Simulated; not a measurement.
An input for a plane-wave PAW code:

```yaml
crystal:
  lattice:
    - [3.7791936587, 0.0, 0.0]
    - [0.0, 3.7791936587, 0.0]
    - [0.0, 0.0, 3.7791936587]
  atoms:
    - { symbol: Cu, position: [0.0, 0.5, 0.5] }
    - { symbol: Cu, position: [0.5, 0.0, 0.5] }
    - { symbol: Cu, position: [0.5, 0.5, 0.0] }
    - { symbol: Au, position: [0.0, 0.052921342, 0.0] }
basis:
  ecutwfc: 420
  ecutrho_ratio: 4
kpoints:
  mp_grid: { grid: [10, 10, 10] }
hamiltonian:
  xc: pbe
scf:
  occupations: { method: gaussian, width: 0.05 }
output:
  forces: true
  stress: true
  eigenvalues: true
  write_density: true
  write_potential: true
  elf: true
  volumetric_format: npy
```

Launched as:
```sh
dft run input.yaml --threads 4 --pin off --max-ram 7168MiB --backend cpu --events-out ev --progress --plain --runs-dir out
```

The chain of runs began from a cell as deposited in COD, expanded in volume.

What the program printed, in part:

```
Pseudopotentials: kind: paw
Pseudopotential: Cu, paw, valence charge 19, recommended cutoff 420 eV (normal), Cu.paw
Pseudopotential: Au, paw, valence charge 19, recommended cutoff 420 eV (normal), Au.paw
Crystal: 4 atoms, lattice volume = 53.976 Å³
Basis set: ecut = 420 eV, 1021 PW (Γ), exchange–correlation on 54×54×54 points (8 copies of the dense FFT grid, shifted against one another)
Bands: 46, of which v1, the nominal top of the filled ones, is band 38 counted from 1 (37 counted from 0)
Symmetry: 8 space group operations
Space group: P4mm (ITA 99), of the structure as read, at distance tolerance 3.8e-5 Å
k-points: 126 of 1000 (time reversal used)
Initial density: superposition of atomic densities (neutral atoms: chi_scale 0, normalization atom), corrected by the library's trained network
Initial wavefunctions: pseudopotential atomic-orbital guess
Functional: x = pbe(κ = 0.804, μ = 0.21951), c = pbe(β = 0.06672)
```

SCF trace (energy estimate counted from the last row):
| iteration | ΔE (eV) | density residual (eV) |
| --- | --- | --- |
| 1 | 7.4e-04 | 1.46e-3 |
| 2 | 5.9e-05 | 4.06e-4 |
| 3 | -2.9e-05 | 1.45e-4 |
| 4 | -1.7e-05 | 1.37e-5 |
| 5 | 0.000 | 2.01e-6 |
| 6 | 0.000 | 2.60e-7 |
| 7 | 0.000 | 1.69e-7 |
| 8 | 0.000 | 7.71e-9 |

```
SCF 1 converged in 8 iterations: F = -33024.826299 eV  dr2 = 7.71e-9
SCF converged after 8 iterations
Free energy (F): -33024.826299 eV
E sigma→0 (E₀):  -33024.824391 eV
Entropy (-TS):   -0.003816 eV (-0.954 meV/atom)
Fermi energy:    17.459823 eV
--- Per-component energies (eV) ---
  E_band       = -1301.996226
  E_kinetic    = 1503.818271
  E_local      = -14279.658821  (includes V_loc(G=0)·N_el)
  E_nonlocal   = 1250.985203
  E_hartree    = 6287.105331
  E_xc         = -495.959150
  E_vxc        = -621.011975  (∫ρ·V_xc dr)
  E_paw        = -14702.270791  (= ΣΔE_a)
  E_vpaw       = -1730.348419  (= ΣTr[D̂ρ^β])
  E_aug_tail   = 0.002292  (compensation charges beyond the density's cutoff)
  E_ewald      = -12588.844818
  E_smearing   = -0.003816  (= −TS)
--- Forces (eV/Å), atoms counted from 1 ---
  atom   1  Cu     0.00000000     0.95841476     0.00000000
  atom   2  Cu     0.00000000    -0.08190339     0.00000000
  atom   3  Cu     0.00000000     0.95841476     0.00000000
  atom   4  Au     0.00000000    -1.83494309     0.00000000
--- Stress (GPa, compression-positive) ---
        2.380461       0.000000       0.000000
        0.000000       2.185385       0.000000
        0.000000       0.000000       2.380461
  P = ⅓ Tr σ = 2.3154 GPa (23.154 kbar)
```

In short (PBE): pressure 2.3 GPa, gap on the mesh zero (metallic), largest force component 1.835 eV/Å.

It ran for 5.3 s on 4 threads of Intel(R) Xeon(R) 6975P-C (Granite Rapids), on a shared host, peak memory 0.59 GiB.

These numbers lack spin–orbit coupling.
